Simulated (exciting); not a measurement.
# AlP (F-43m) in exciting: settings compared

The runs below take AlP through single point, with PBE, HSE with omega 0.15 per bohr.

Everything below comes from runs of exciting sodium. Logs are shortened: lines on timing, memory, paths and dates and some standing lists are left out, and cuts for length are marked.

## 1. The structure

Symmetry: F-43m, No. 216, cubic system. Conventional cell: a = 5.451 Å, b = 5.451 Å, c = 5.451 Å, α = 90.00°, β = 90.00°, γ = 90.00°. Around P (site symmetry -43m) lie 4 Al at 2.36 Å. Al (site symmetry -43m) has 4 P at 2.36 Å as nearest neighbours.

## 2. Single point, PBE

input.xml

```xml
<input>
  <title>AlP</title>
  <structure speciespath="./" tshift="false">
    <crystal scale="1">
      <basevect>0.000000000000 5.150448552668 5.150448552668</basevect>
      <basevect>5.150448552668 0.000000000000 5.150448552668</basevect>
      <basevect>5.150448552668 5.150448552668 0.000000000000</basevect>
    </crystal>
    <species speciesfile="P.xml" rmt="2">
      <atom coord="0.750000000000 0.750000000000 0.750000000000"/>
    </species>
    <species speciesfile="Al.xml" rmt="2">
      <atom coord="0.000000000000 0.000000000000 0.000000000000"/>
    </species>
  </structure>
  <groundstate do="fromscratch" ngridk="5 5 5" rgkmax="6.5" gmaxvr="14" lmaxapw="10" lmaxmat="10" lmaxvr="8" xctype="GGA_PBE" stype="Gaussian" swidth="0.00146997" nempty="10" ValenceRelativity="iora*" epsengy="1e-06" epspot="1e-06" maxscl="80" tforce="true" outputlevel="low"/>
</input>
```

Potentials or basis: all-electron LAPW+lo, shipped species files, valence relativity iora*.

On the command line:

```console
OMP_NUM_THREADS=4 exciting_smp
```

INFO.OUT:

```text
================================================================================
EXCITING SODIUM started
[... 10 lines left out ...]

 Lattice vectors (cartesian) :
      0.0000000000      5.1504485527      5.1504485527
      5.1504485527      0.0000000000      5.1504485527
      5.1504485527      5.1504485527      0.0000000000

 Reciprocal lattice vectors (cartesian) :
     -0.6099648645      0.6099648645      0.6099648645
      0.6099648645     -0.6099648645      0.6099648645
      0.6099648645      0.6099648645     -0.6099648645

 Unit cell volume                           :     273.2531366461
 Brillouin zone volume                      :       0.9077671220

 Species :    1 (P)
     parameters loaded from                 :    P.xml
     name                                   :    phosphorus

     atomic positions (lattice) :
       1 :   0.75000000  0.75000000  0.75000000

 Species :    2 (Al)
     parameters loaded from                 :    Al.xml
     name                                   :    aluminium

     atomic positions (lattice) :
       1 :   0.00000000  0.00000000  0.00000000

 Total number of atoms per unit cell        :       2

 Spin treatment                             :    spin-unpolarised

 Number of Bravais lattice symmetries       :      48
 Number of crystal symmetries               :      24

 k-point grid                               :       5    5    5
 Total number of k-points                   :      14
 k-point set is reduced with crystal symmetries

 R^MT_min * |G+k|_max (rgkmax)              :       6.50000000

 G-vector grid sizes                        :      36    36    36
 Total number of G-vectors                  :   12627

 Total nuclear charge                       :     -28.00000000
 Total electronic charge                    :      28.00000000

 Number of empty states                     :      10
 Total number of valence states             :      18

 Exchange-correlation type                  :      20
     Perdew-Burke-Ernzerhof, Phys. Rev. Lett. 77, 3865 (1996)
     Generalised gradient approximation (GGA)

 Smearing scheme                            :    Gaussian
 Smearing width                             :       0.00146997

++++++++++++++++++++++++++++++++++++++++++++++++++++++++++++++++++++++++++++++++
+ Ending initialization                                                        +
++++++++++++++++++++++++++++++++++++++++++++++++++++++++++++++++++++++++++++++++

********************************************************************************
* Groundstate module started                                                   *
********************************************************************************
 Output level for this task is set to low

++++++++++++++++++++++++++++++++++++++++++++++++++++++++++++++++++++++++++++++++
[... 5 lines left out ...]
+ SCF iteration number :    1                                                  +
++++++++++++++++++++++++++++++++++++++++++++++++++++++++++++++++++++++++++++++++
 Total energy                               :      -586.76487689
 _______________________________________________________________
 Fermi energy                               :         0.17346795
 DOS at Fermi energy (states/Ha/cell)       :         0.00000000
 Electron charge: Core leakage              :         0.00235770

 Estimated fundamental gap                  :         0.09193044
        valence-band maximum at    1      0.0000  0.0000  0.0000
     conduction-band minimum at   10      0.4000  0.4000  0.0000

++++++++++++++++++++++++++++++++++++++++++++++++++++++++++++++++++++++++++++++++
+ SCF iteration number :    2                                                  +
++++++++++++++++++++++++++++++++++++++++++++++++++++++++++++++++++++++++++++++++
 Total energy                               :      -585.87402178
 _______________________________________________________________
 Fermi energy                               :         0.18093824
 DOS at Fermi energy (states/Ha/cell)       :         0.00000000
 Electron charge: Core leakage              :         0.00236901

 Estimated fundamental gap                  :         0.07997914
        valence-band maximum at    1      0.0000  0.0000  0.0000
     conduction-band minimum at   10      0.4000  0.4000  0.0000

 RMS change in effective potential (target) :  0.890755E-01  ( 0.100000E-05)
 Absolute change in total energy   (target) :  0.890855      ( 0.100000E-05)
 Charge distance                   (target) :  0.843999E-02  ( 0.100000E-04)
 Abs. change in max-nonIBS-force   (target) :   0.00000      ( 0.500000E-04)

++++++++++++++++++++++++++++++++++++++++++++++++++++++++++++++++++++++++++++++++
+ SCF iteration number :    3                                                  +
++++++++++++++++++++++++++++++++++++++++++++++++++++++++++++++++++++++++++++++++
 Total energy                               :      -585.38395836
 _______________________________________________________________
 Fermi energy                               :         0.18536047
 DOS at Fermi energy (states/Ha/cell)       :         0.00000000
 Electron charge: Core leakage              :         0.00237334

 Estimated fundamental gap                  :         0.07329839
        valence-band maximum at    1      0.0000  0.0000  0.0000
     conduction-band minimum at   10      0.4000  0.4000  0.0000

 RMS change in effective potential (target) :  0.640141E-01  ( 0.100000E-05)
 Absolute change in total energy   (target) :  0.490063      ( 0.100000E-05)
 Charge distance                   (target) :  0.465981E-02  ( 0.100000E-04)
 Abs. change in max-nonIBS-force   (target) :   0.00000      ( 0.500000E-04)

++++++++++++++++++++++++++++++++++++++++++++++++++++++++++++++++++++++++++++++++
+ SCF iteration number :    4                                                  +
++++++++++++++++++++++++++++++++++++++++++++++++++++++++++++++++++++++++++++++++
 Total energy                               :      -585.06797810
 _______________________________________________________________
 Fermi energy                               :         0.18981735
 DOS at Fermi energy (states/Ha/cell)       :         0.00000000
 Electron charge: Core leakage              :         0.00236048

 Estimated fundamental gap                  :         0.06879913
        valence-band maximum at    1      0.0000  0.0000  0.0000
     conduction-band minimum at   10      0.4000  0.4000  0.0000

 RMS change in effective potential (target) :  0.415758E-02  ( 0.100000E-05)
 Absolute change in total energy   (target) :  0.315980      ( 0.100000E-05)
 Charge distance                   (target) :  0.316414E-02  ( 0.100000E-04)
 Abs. change in max-nonIBS-force   (target) :   0.00000      ( 0.500000E-04)

++++++++++++++++++++++++++++++++++++++++++++++++++++++++++++++++++++++++++++++++
+ SCF iteration number :    5                                                  +
++++++++++++++++++++++++++++++++++++++++++++++++++++++++++++++++++++++++++++++++
 Total energy                               :      -584.97971180
 _______________________________________________________________
 Fermi energy                               :         0.19084227
 DOS at Fermi energy (states/Ha/cell)       :         0.00000000
 Electron charge: Core leakage              :         0.00236038
[... 127 lines left out ...]
 Estimated fundamental gap                  :         0.06686877
        valence-band maximum at    1      0.0000  0.0000  0.0000
     conduction-band minimum at   10      0.4000  0.4000  0.0000

 RMS change in effective potential (target) :  0.279417E-08  ( 0.100000E-05)
 Absolute change in total energy   (target) :  0.120631E-05  ( 0.100000E-05)
 Charge distance                   (target) :  0.127298E-07  ( 0.100000E-04)
 Abs. change in max-nonIBS-force   (target) :   0.00000      ( 0.500000E-04)

++++++++++++++++++++++++++++++++++++++++++++++++++++++++++++++++++++++++++++++++
+ SCF iteration number :   13                                                  +
++++++++++++++++++++++++++++++++++++++++++++++++++++++++++++++++++++++++++++++++
 Total energy                               :      -584.96430544
 _______________________________________________________________
 Fermi energy                               :         0.19074455
 DOS at Fermi energy (states/Ha/cell)       :         0.00000000
 Electron charge: Core leakage              :         0.00236206

 Estimated fundamental gap                  :         0.06686877
        valence-band maximum at    1      0.0000  0.0000  0.0000
     conduction-band minimum at   10      0.4000  0.4000  0.0000

 RMS change in effective potential (target) :  0.377787E-09  ( 0.100000E-05)
 Absolute change in total energy   (target) :  0.462310E-07  ( 0.100000E-05)
 Charge distance                   (target) :  0.889802E-09  ( 0.100000E-04)
 Abs. change in max-nonIBS-force   (target) :   0.00000      ( 0.500000E-04)

++++++++++++++++++++++++++++++++++++++++++++++++++++++++++++++++++++++++++++++++
+ SCF iteration number :   14                                                  +
++++++++++++++++++++++++++++++++++++++++++++++++++++++++++++++++++++++++++++++++
 Total energy                               :      -584.96430543
 _______________________________________________________________
 Fermi energy                               :         0.19074455
 DOS at Fermi energy (states/Ha/cell)       :         0.00000000
 Electron charge: Core leakage              :         0.00236206

 Estimated fundamental gap                  :         0.06686877
        valence-band maximum at    1      0.0000  0.0000  0.0000
     conduction-band minimum at   10      0.4000  0.4000  0.0000

 RMS change in effective potential (target) :  0.197767E-09  ( 0.100000E-05)
 Absolute change in total energy   (target) :  0.138948E-08  ( 0.100000E-05)
 Charge distance                   (target) :  0.435638E-10  ( 0.100000E-04)
 Abs. change in max-nonIBS-force   (target) :   0.00000      ( 0.500000E-04)

++++++++++++++++++++++++++++++++++++++++++++++++++++++++++++++++++++++++++++++++
| Convergency criteria checked for the last 2 iterations                       +
| Convergence targets achieved. Performing final SCF iteration                 +
++++++++++++++++++++++++++++++++++++++++++++++++++++++++++++++++++++++++++++++++
 Total energy                               :      -584.96430543
 _______________________________________________________________
 Fermi energy                               :         0.19074455
 DOS at Fermi energy (states/Ha/cell)       :         0.00000000
 Electron charge: Core leakage              :         0.00236206

 Estimated fundamental gap                  :         0.06686877
        valence-band maximum at    1      0.0000  0.0000  0.0000
     conduction-band minimum at   10      0.4000  0.4000  0.0000

++++++++++++++++++++++++++++++++++++++++++++++++++++++++++++++++++++++++++++++++
+ Self-consistent loop stopped                                                 +
++++++++++++++++++++++++++++++++++++++++++++++++++++++++++++++++++++++++++++++++
 STATE.OUT is written

--------------------------------------------------------------------------------
- Writing atomic positions and forces                                          -
--------------------------------------------------------------------------------

 Atomic positions (lattice) :
 atom     1   P  :     0.75000000    0.75000000    0.75000000
 atom     2  Al  :     0.00000000    0.00000000    0.00000000

 Total atomic forces including IBS (cartesian) :
 atom     1   P  :    -0.00000000   -0.00000000    0.00000000
 atom     2  Al  :     0.00000000    0.00000000   -0.00000000

 Atomic force components including IBS (cartesian) :
 atom     1   P  :     0.00000000    0.00000000    0.00000000   HF force
                 :     0.00000000   -0.00000000   -0.00000000   core correction
                 :     0.00000000   -0.00000000   -0.00000000   IBS correction
 atom     2  Al  :    -0.00000000   -0.00000000   -0.00000000   HF force
                 :    -0.00000000    0.00000000    0.00000000   core correction
                 :    -0.00000000    0.00000000    0.00000000   IBS correction

********************************************************************************
* Groundstate module stopped                                                   *
********************************************************************************

================================================================================
| EXCITING SODIUM stopped                                                      =
================================================================================
```

It took 13 s on 4 threads of Intel Xeon 6975P-C (Granite Rapids), shared host; peak memory 0.13 GiB.

Results:

```yaml
Free_energy: -15917.6897 eV
Band_gap_on_the_k_mesh: 1.82 eV, indirect (least direct gap 3.34 eV)
```

Caveat: an odd mesh through Γ misses points on the zone boundary, where band edges often lie.

(Part 1 of 2 ends here.)
